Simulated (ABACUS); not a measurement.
# GaBi under changes of volume

One of the cells (32.238 Å³/atom); the others are scaled copies at fixed shape and fractional positions:

```
CELL_PARAMETERS angstrom
0.00000 3.18266 3.18266
3.18266 0.00000 3.18266
3.18266 3.18266 0.00000
ATOMIC_POSITIONS crystal
Bi 0.00000 0.00000 0.00000
Ga 0.75000 0.75000 0.75000
```

The cell comes from a database or a generator and needn't be the stable form of this composition.

```yaml
Program: ABACUS 3.10.1
Functional: PBE
Potentials_or_basis: PseudoDojo NC SR 0.4.1 PBE standard
Cutoff: 1102 eV
Density_cutoff: 4408 eV
Basis: plane waves
k_mesh: 7 × 7 × 7
Occupations: fermi-dirac, width 0.05 eV
Spin: no spin polarisation
```

| volume (Å³/atom) | energy over the lowest point (meV/atom) | pressure (GPa) |
| --- | --- | --- |
| 30.304 | 45.73 | 4.8 |
| 30.949 | ? | ? |
| 31.594 | 16.17 | 2.6 |
| 32.238 | 7.40 | 1.7 |
| 32.883 | 2.13 | 0.9 |
| 33.528 | 0.00 | 0.2 |
| 34.173 | 0.70 | -0.5 |

Problem. What does the run at 30.949 Å³/atom give?

Solution. Energy over the lowest point 28.80 meV/atom; pressure 3.7 GPa.

Worked out: A Birch-Murnaghan fit of order 3 (a polynomial in V^(-2/3)) to the other rows has its minimum at 33.68 Å³/atom with B0 = V·E''(V) = 36 GPa and B' = 4.3. It gives 28.80 meV/atom at 30.949 Å³/atom, against the run's 28.80, and -dE/dV = 3.7 GPa, against 3.7.

Energies are extrapolated to zero smearing.

Time and hardware: 7 timed runs behind this (PBE equation of state; inputs of 2 atoms) needed 5.4 to 6.4 s of wall time each (median 6.2 s), on 4 MPI ranks of AMD EPYC 9R14 (Zen 4). Launch command: `OMP_NUM_THREADS=1 mpirun -np 4 abacus > log`. The hosts were shared, so the times are rough.
